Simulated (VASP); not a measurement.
YP under changes of volume

One of the cells (23.021 Å³/atom); the others are scaled copies at fixed shape and fractional positions:

```
Y P
1.0
     0.00000    2.84472    2.84472
     2.84472    0.00000    2.84472
     2.84472    2.84472    0.00000
Y P
1 1
Cartesian
  2.8447 2.8447 2.8447
  0.0000 0.0000 0.0000
```

```yaml
Program: VASP 6.6.1
Functional: PBE
Potentials_or_basis: VASP PAW PBE potentials, release 64 (Y_sv, P)
Cutoff: 520 eV
k_mesh: 8 × 8 × 8
Occupations: fermi-dirac, width 0.05 eV
Spin: no spin polarisation
```

```csv
volume (Å³/atom),energy over the lowest point (meV/atom),pressure (GPa)
21.215,30.69,6.9
21.666,14.44,4.6
22.118,?,?
23.021,0.00,-1.0
23.472,4.82,-2.5
23.923,13.67,-3.9
```

What does the run at 22.118 Å³/atom give?

Energy over the lowest point 4.29 meV/atom; pressure 2.6 GPa.

Worked out: A Birch-Murnaghan fit of order 3 (a polynomial in V^(-2/3)) to the other rows has its minimum at 22.76 Å³/atom with B0 = V·E''(V) = 85 GPa and B' = 4.2. It gives 4.28 meV/atom at 22.118 Å³/atom, against the run's 4.29, and -dE/dV = 2.6 GPa, against 2.6.

Energies are extrapolated to zero smearing.

Run times: 6 timed runs behind this (PBE equation of state; inputs of 2 atoms) took 16 to 18 s of wall time each (median 17 s), on one MPI rank of Intel Xeon Platinum 8559C (Emerald Rapids). Launch command: `mpirun -np 1 vasp_std > vasp.out`. The hosts were shared with other jobs.
